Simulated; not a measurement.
## TiH2: Boltzmann equation against the high-temperature formula, calculated with an electronic-structure code

Space group I4/mmm (No. 139), 3 atoms in the cell of the first input below: a = 3.089 Å, b = 3.089 Å, c = 3.089 Å, α = 117.52°, β = 117.52°, γ = 94.35°.

The structure is a measured one, not always of the ambient phase, relaxed without spin–orbit coupling to zero pressure (pressure 0.0 GPa with this functional, without spin–orbit coupling). Functional: PBE.

Input:

```yaml
crystal:
  lattice:
    - [-1.6021982487, 1.6021982487, 2.09988732]
    - [1.6021982487, -1.6021982487, 2.09988732]
    - [1.6021982487, 1.6021982487, -2.09988732]
  atoms:
    - { symbol: Ti, position: [0.0, 0.0, 0.0] }
    - { symbol: H, position: [0.75, 0.25, 0.5] }
    - { symbol: H, position: [0.25, 0.75, 0.5] }
basis:
  ecutwfc: 420
  ecutrho_ratio: 4
kpoints:
  mp_grid: { grid: [14, 14, 14] }
hamiltonian:
  xc: pbe
scf:
  occupations: { method: methfessel_paxton, width: 0.2 }
output: {}
phonons:
  supercell: [2, 2, 2]
  qpath:
    path:
      - [[0.0, 0.0, 0.0], [0.0, 0.0, 0.5], [0.25, 0.25, 0.25], [0.0, 0.5, 0.0], [0.0, 0.0, 0.0], [0.5, 0.5, -0.5], [0.39553938, 0.60446062, -0.39553938]]
      - [[-0.39553938, 0.39553938, 0.39553938], [0.0, 0.0, 0.0]]
      - [[0.0, 0.0, 0.5], [-0.29107877, 0.29107877, 0.5]]
      - [[0.5, 0.5, -0.29107877], [0.5, 0.5, -0.5]]
    npoints: 6
  electrical_resistivity: { mesh: [28, 28, 28], temperatures: [50, 100, 200, 300, 500] }
  superconductivity: { mesh: [28, 28, 28], eliashberg_equations: false }
```

```bash
dft run input.yaml --threads 8 --pin off --max-ram 15360MiB --backend cpu --events-out ev --progress --plain --runs-dir out
```

Time: 3.3 min on 8 threads of Arm Neoverse V1 (shared host), peak memory 5 GiB.

λ_tr,xx from the finest mesh down: 0.178, 0.173, 0.205. The next coarser mesh moves the resistivity at 300 K by 10 % along the axis that moves most.

The run gives λ_tr,xx = 0.178 and a Drude plasma energy ħω_p,xx = 3.02 eV.

Question: Estimate the resistivity along x at 300 K from the high-temperature formula.

Answer: ħ/τ = 2π λ_tr k_B T = 0.0289 eV and ρ = 1/(ε0 ω_p² τ) = 23.56 μΩ cm. The Boltzmann solution gives 19.10 μΩ cm, so the estimate is 23 % high.

```tsv
T (K)	ρ_xx (μΩ cm)	ρ_zz (μΩ cm)	formula, xx	R_H, field along x (10⁻¹¹ m³/C)	R_H, field along z (10⁻¹¹ m³/C)
50	0.36	0.28	3.93	-17.3	-77.7
100	3.07	2.69	7.85	-40.4	-81.5
200	11.05	9.97	15.71	-43.4	-77.2
300	19.10	17.34	23.56	-43.7	-76
500	36.37	33.64	39.27	-43.3	-73.3
```

R_H depends on the direction of the field. At 300 K the next coarser mesh moves R_H by up to 1 %.

At 50 K the solution is 0.092 times the linear formula, and at 500 K 0.93 times. The formula is meant for temperatures above the phonon energies and for bands that vary little within k_B T.

Caveats: a hydride may lose hydrogen on heating, and its hydrogen modes lie above these temperatures; not converged in the fine mesh; small supercell, couplings not converged in it.

The high-temperature formula overestimates the resistivity along x at every temperature listed, but the relative error shrinks steadily on heating. The main reason is phonon freezing: the formula gives every mode contributing to λ_tr its classical population, whereas the Boltzmann solution weights modes by their thermal occupation. On cooling, the remaining long-wavelength phonons also scatter mostly through small angles and degrade the current inefficiently. The shortfall remaining at 500 K probably reflects hydrogen vibrations that count fully in λ_tr yet are barely excited, though energy-dependent velocities and scattering may contribute.

The resistivity is slightly lower along z throughout, but the difference at 300 K is comparable to the mesh sensitivity, so it is weak evidence of intrinsic anisotropy. The Hall coefficient is negative for both field directions, indicating a predominantly electron-like response. Its strong dependence on field direction points to Fermi-surface curvature and anisotropic scattering, so neither value can be converted into a carrier density with the single-band relation.
